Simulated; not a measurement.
Method: DFT PBE, scalar-relativistic, plane waves, PAW.

Structure of BiSe:

```yaml
crystal:
  lattice:
    - [0.00000, 3.08006, 3.08006]
    - [3.08006, 0.00000, 3.08006]
    - [3.08006, 3.08006, 0.00000]
  atoms:
    - { symbol: Bi, position: [0.00000, 0.00000, 0.00000] }
    - { symbol: Se, position: [0.50000, 0.50000, 0.50000] }
```

Plane waves to 420 eV, a k mesh through Γ of 12×12×12 on the computed 2-atom cell and Gaussian smearing (0.10 eV); no spin polarisation.

Levels along Γ–X–U | K–Γ–L–W–X, in eV from the Fermi level, sorted by energy at each point. Points in fractions of the primitive reciprocal vectors: Γ (0.000 0.000 0.000), X (0.500 0.000 0.500), U (0.625 0.250 0.625), K (0.375 0.375 0.750), L (0.500 0.500 0.500), W (0.500 0.250 0.750).
```
point k (1/Å, with 2π) band 14  band 15  band 16  band 17  band 18  band 19  band 20
    Γ             0.000    -2.96    -2.96     2.48     2.48     2.48     5.33     5.33
    -             0.146    -3.04    -2.69     1.66     2.48     2.48     4.96     5.62
    -             0.291    -3.26    -2.12     0.29     2.52     2.52     4.31     6.40
    -             0.437    -3.56    -2.41     0.09     2.68     2.68     3.72     7.50
    -             0.583    -3.87    -3.68     1.24     2.93     2.93     3.23     8.03
    -             0.729    -4.13    -4.13     2.62     2.88     3.22     3.22     8.72
    -             0.874    -4.29    -4.29     2.67     3.46     3.46     3.82     9.51
    X             1.020    -4.35    -4.35     2.60     3.55     3.55     4.33     9.77
    -             1.071    -4.34    -4.34     2.62     3.50     3.52     4.31     9.82
    -             1.123    -4.31    -4.30     2.65     3.38     3.46     4.28     9.98
    -             1.175    -4.26    -4.24     2.65     3.19     3.43     4.23    10.13
    -             1.226    -4.19    -4.15     2.54     2.95     3.52     4.15     9.72
    -             1.278    -4.09    -4.04     2.32     2.67     3.73     4.06     9.32
    -             1.329    -3.98    -3.92     2.05     2.36     3.96     4.04     8.93
    U             1.381    -3.85    -3.77     1.75     2.04     3.84     4.41     8.55
    K             1.381    -3.85    -3.77     1.75     2.04     3.84     4.41     8.55
    -             1.535    -3.37    -3.22     0.80     1.11     3.44     5.84     7.48
    -             1.690    -2.82    -2.55    -0.07     0.33     3.04     6.55     7.22
    -             1.844    -2.40    -1.93    -0.64    -0.01     2.72     5.80     6.54
    -             1.999    -2.42    -2.02    -0.22     0.34     2.53     5.28     6.01
    -             2.153    -2.66    -2.47     0.82     1.18     2.46     5.05     5.63
    -             2.308    -2.88    -2.82     1.91     2.06     2.47     5.15     5.41
    Γ             2.462    -2.96    -2.96     2.48     2.48     2.48     5.33     5.33
    -             2.589    -2.94    -2.90     2.17     2.28     2.28     5.23     5.44
    -             2.715    -2.90    -2.77     1.48     1.80     1.80     5.12     5.74
    -             2.841    -2.83    -2.58     0.73     1.21     1.21     5.20     6.21
    -             2.967    -2.73    -2.38     0.03     0.64     0.64     5.54     6.84
    -             3.093    -2.61    -2.15    -0.56     0.16     0.16     6.10     7.62
    -             3.220    -2.51    -1.90    -1.04    -0.17    -0.17     6.84     8.49
    L             3.346    -2.46    -1.71    -1.30    -0.29    -0.29     7.35     8.69
    -             3.449    -2.61    -1.98    -1.00    -0.12     0.17     7.18     8.36
    -             3.552    -3.17    -2.13    -0.70     0.47     1.00     6.82     7.70
    -             3.655    -3.84    -2.13    -0.52     1.30     1.86     6.45     7.05
    -             3.758    -4.45    -2.10    -0.38     2.15     2.60     6.16     6.52
    -             3.861    -4.92    -2.07    -0.26     2.87     3.13     6.02     6.17
    -             3.964    -5.23    -2.04    -0.17     3.35     3.42     6.00     6.02
    W             4.067    -5.33    -2.03    -0.13     3.51     3.51     6.00     6.00
    -             4.140    -5.14    -2.27     0.15     3.33     3.68     5.38     6.69
    -             4.213    -4.95    -2.75     0.77     3.17     3.85     4.83     7.43
    -             4.286    -4.77    -3.26     1.49     3.01     4.00     4.36     8.22
    -             4.358    -4.60    -3.71     2.22     2.86     4.00     4.14     9.03
    -             4.431    -4.47    -4.05     2.73     2.88     3.74     4.24     9.87
    -             4.504    -4.38    -4.28     2.64     3.37     3.60     4.30     9.83
    X             4.577    -4.35    -4.35     2.60     3.55     3.55     4.33     9.77
```

Spin-orbit coupling is left out, which matters for the bands of heavy elements. Spin polarisation was left out, and a magnetic state may lie lower.

Time and hardware: a run of the PBE single point behind this (2 atoms in its input) took 25 s (wall time) on one thread of Arm Neoverse V1. Launch command: `dft run input.yaml --threads 1 --pin off --max-ram 2560MiB --backend cpu --events-out ev --progress --plain --runs-dir out`. The host was shared, and the program was a development build.
